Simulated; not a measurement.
**CdTe: rigid cleavage**

The calculation used DFT PBE, scalar-relativistic, plane waves, PAW. The runs took a 420 eV cutoff, a Γ-centred 8×8×3 mesh and Gaussian smearing (0.05 eV). Spin–orbit coupling is left out, which matters for the heavy elements here. No spin polarisation. Energies are free energies at this smearing, counted from the undisturbed cell; pressure is positive in compression.

The undisturbed cell (relaxed at this level):

```yaml
crystal:
  lattice:
    - [3.30869, -3.30869, 0.00000]
    - [3.30869, 0.00000, -3.30869]
    - [6.61737, 6.61737, 6.61737]
  atoms:
    - { symbol: Cd, position: [0.66667, 0.66667, 0.12503] }
    - { symbol: Cd, position: [0.00000, 0.00000, 0.79170] }
    - { symbol: Cd, position: [0.33333, 0.33333, 0.45837] }
    - { symbol: Te, position: [0.66667, 0.66667, 0.87503] }
    - { symbol: Te, position: [0.00000, 0.00000, 0.54170] }
    - { symbol: Te, position: [0.33333, 0.33333, 0.20837] }
```

The cut lies on the cell's a–b face, a (1 -1 1) plane (indices in the standard cell, whose axes needn't be the Cartesian ones shown) of area 18.96 Å², between layers 2.87 Å apart. Vector c is lengthened by d along the normal with the atoms' Cartesian places fixed: one unrelaxed cut a cell.

```csv
d (Å),energy (J/m²),traction dE/dd (GPa),gap on the mesh (eV)
-0.30,0.21,-17.3,0.63
0.00,0.00,0.0,0.59
0.25,0.07,4.9,0.48
0.50,?,?,0.31
1.00,0.52,?,0.00
1.50,0.74,3.6,0.00
2.00,0.88,2.1,0.00
3.00,?,?,0.00
4.50,1.06,0.2,0.00
6.00,1.08,0.1,0.00
```

Where the gap reads zero the k-mesh, chosen for the insulator, is on the coarse side.

Q: Give the withheld values.

A: energy (J/m²) at d (Å) = 0.50: 0.22; traction dE/dd (GPa) at d (Å) = 0.50: 6.3; traction dE/dd (GPa) at d (Å) = 1.00: 5.3; energy (J/m²) at d (Å) = 3.00: 1.00; traction dE/dd (GPa) at d (Å) = 3.00: 0.7.

Cost: 10 runs of about 7.5 core-minutes in all, on AMD EPYC 7R43 (Zen 3) (shared hosts).